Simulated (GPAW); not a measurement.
Zn2SeS:

```
Se Zn S
1.0
     3.90929    0.00000    0.00000
     0.00000    3.90929    0.00000
     0.00000    0.00000    5.52212
Se Zn S
1 2 1
Direct
  0.00000 0.00000 0.50000
  0.00000 0.50000 0.23694
  0.50000 0.00000 0.76306
  0.50000 0.50000 0.00000
```

The cell comes from a database or a generator and needn't be the stable form of this composition.

| Property | Result |
| --- | --- |
| Program | GPAW 26.7.0 |
| Task | single point |
| Functional | PBEsol |
| Potentials or basis | PAW data sets generated in the run's folder for this functional |
| Cutoff | 600 eV |
| Basis | pw |
| k mesh | 7 × 7 × 5 |
| Occupations | fermi-dirac, width 0.05 eV |
| Spin | no spin polarisation |

On this cell: pressure -1.2 GPa; largest force under 0.003 eV/Å; band gap on the k mesh 1.49 eV, direct.

The same run follows on a disturbed copy (atoms moved at random, drawn with an rms of 0.05 Å):

```
Se Zn S
1.0
     3.90929    0.00000    0.00000
     0.00000    3.90929    0.00000
     0.00000    0.00000    5.52212
Se Zn S
1 2 1
Direct
  0.99381 0.99114 0.50452
  0.00454 0.48887 0.23833
  0.50478 0.99581 0.75941
  0.49849 0.50406 0.01005
```

Q: What changes?

A: The energy moves by +7.2 meV/atom; pressure -1.1 GPa; largest force 0.512 eV/Å; band gap on the k mesh 1.47 eV, direct.

Forces on the atoms (eV/Å):
```
Se   0.317  0.031 -0.134
Zn  -0.152  0.054  0.125
Zn  -0.293  0.128  0.400
S    0.128 -0.213 -0.391
```

Stress tensor (GPa, compression positive):
```
-0.15  0.01 -0.82
 0.01 -1.99 -0.27
-0.82 -0.27 -1.05
```

Of two timed runs behind this (PBEsol single point; inputs of 4 atoms), the shorter took 50 s of wall time and the longer 2.2 min, on one thread of Intel Xeon Platinum 8488C (Sapphire Rapids). The hosts were shared, so the times are rough.
